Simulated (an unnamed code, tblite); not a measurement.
## A script for ZnCu$_{2}$SiTe$_{4}$ (GFN1-xTB)

These are simulated results from tblite 0.8.0, not measurements. The cell began as a database structure and was relaxed with r2SCAN in plane waves (unnamed code). It may be hypothetical. All runs are without spin polarisation.

The symmetry is I-42m (No. 121, tetragonal); a = 5.980 Å, c = 11.900 Å in the conventional setting, 26.59 Å³ an atom. Around Zn lie 4 Te at 2.67 Å; around Si lie 4 Te at 2.56 Å; around Cu lie 4 Te at 2.56 Å; around Te lie 2 Cu at 2.56 Å and 1 Si at 2.56 Å and 1 Zn at 2.67 Å.

tblite solves periodic systems at the zone centre alone, so the script builds a cluster of 2×2×1 conventional cells (64 atoms), which folds in a coarse mesh of k points.

Input script:

```python
import json
from ase import Atoms
from ase.build import make_supercell
from ase.units import Bohr, GPa, Hartree
from tblite.interface import Calculator

atoms = Atoms(['Zn', 'Si', 'Cu', 'Cu', 'Te', 'Te', 'Te', 'Te'],
              cell=[[-2.98980841, 2.98980841, 5.95014656], [2.98980841, -2.98980841, 5.95014656], [2.98980841, 2.98980841, -5.95014656]],
              scaled_positions=[[0.0, 0.0, 0.0], [0.5, 0.5, 0.0], [0.75, 0.25, 0.5], [0.25, 0.75, 0.5], [0.38770015, 0.871302482, 0.0], [0.871302482, 0.38770015, 0.0], [0.61229985, 0.61229985, 0.483602331], [0.128697518, 0.128697518, 0.516397669]],
              pbc=True)
cluster = make_supercell(atoms, [[0, 2, 2], [2, 0, 2], [1, 1, 0]])
calc = Calculator('GFN1-xTB', cluster.numbers, cluster.positions / Bohr, lattice=cluster.cell[:] / Bohr, periodic=cluster.pbc)
calc.set('temperature', 0.02 / Hartree)
calc.set('max-iter', 150)
res = calc.singlepoint()
levels = res.get('orbital-energies') * Hartree
nv = round(res.get('orbital-occupations').sum() / 2)
cells = len(cluster) // len(atoms)
out = {'energy_per_cell': res.get('energy') * Hartree / cells, 'homo': levels[nv - 1], 'lumo': levels[nv],
       'stress': (-res.get('virial') * Hartree / cluster.get_volume() / GPa).tolist(), 'charges': res.get('charges')[:len(atoms)].tolist(), 'electrons': 2 * nv / cells}
json.dump(out, open('results.json', 'w'))
for key, value in out.items():
    print(key, value)
```

Command: `python run.py`.

What it printed:

```
------------------------------------------------------------
  cycle        total energy    energy error   density error
------------------------------------------------------------
      1     -219.1024428549  -2.1898121E+02   6.9872044E-01
      2     -219.1544228607  -5.1980006E-02   4.1457433E-01
      3     -219.1522240273   2.1988335E-03   2.4258735E-02
      4     -219.1496282334   2.5957939E-03   1.9069580E-02
      5     -219.1586572451  -9.0290118E-03   4.3005138E-03
      6     -219.1588965790  -2.3933384E-04   1.7385396E-03
      7     -219.1589190500  -2.2471006E-05   1.0615452E-03
      8     -219.1589393588  -2.0308823E-05   1.2050934E-05
      9     -219.1589393606  -1.8162325E-09   6.2251410E-06
------------------------------------------------------------

energy_per_cell -745.4523124540854
homo -9.438681647458946
lumo -7.098750073061311
stress [[-0.12494580288063618, -3.2997310573678785e-06, 7.953549460777994e-07], [-3.2997310573071704e-06, -0.12494580288063424, 7.95354943964505e-07], [7.953549457080249e-07, 7.95354943757698e-07, -1.2503942293242258]]
charges [0.2277324797116379, 0.22118174544976243, -0.3234154745448058, -0.32341547454480735, 0.049463827587194184, 0.0494638275871902, 0.04948556532135613, 0.04948038910854434]
electrons 52.0
```

The cycle table is in hartree for the whole cluster, and the lines after it are in eV (the energy for one cell). The printed stress is in GPa and positive in compression, and the pressure is its mean diagonal.

GFN1-xTB gives a gap of 2.34 eV. On the same cell, plane-wave PBE (unnamed code, 6×6×6 k points and the special points) gives a gap of 0.25 eV and r2SCAN a gap of 0.50 eV; on shared hosts these took about 54 and 110 core-seconds on the 8-atom cell. Spin-orbit coupling, left out in all these runs, can cut or reorder the gap by tenths of an eV, up to about 1 eV with Pb or Bi. xTB was fitted to molecules, so gaps, charges and pressures of solids can be far off, and the gap also depends on the size of the cluster.

The same script was run on cells scaled at fixed shape and fractional coordinates:

```json
{"volume (Å³/atom)": "23.40", "energy (meV/atom)": "103.5", "pressure (GPa, positive in compression)": "12.48", "gap (eV)": "2.59"}
{"volume (Å³/atom)": "25.00", "energy (meV/atom)": "19.9", "pressure (GPa, positive in compression)": "4.81", "gap (eV)": "2.47"}
{"volume (Å³/atom)": "26.59", "energy (meV/atom)": "0.0", "pressure (GPa, positive in compression)": "-0.50", "gap (eV)": "2.34"}
{"volume (Å³/atom)": "28.19", "energy (meV/atom)": "24.6", "pressure (GPa, positive in compression)": "-4.23", "gap (eV)": "2.18"}
{"volume (Å³/atom)": "29.79", "energy (meV/atom)": "80.8", "pressure (GPa, positive in compression)": "-6.88", "gap (eV)": "1.83"}
```

A Birch-Murnaghan fit puts the minimum at 26.42 Å³/atom, 0.7 % below the given cell, with a bulk modulus of 76.4 GPa at fixed shape.

xTB was fitted mostly to molecules, and a small cluster samples few k points, so gaps, pressures and kinks along a curve can be far from a solid's.

No spin-orbit coupling is included; it can move band edges with weight on the heavy atoms by tenths of an eV.
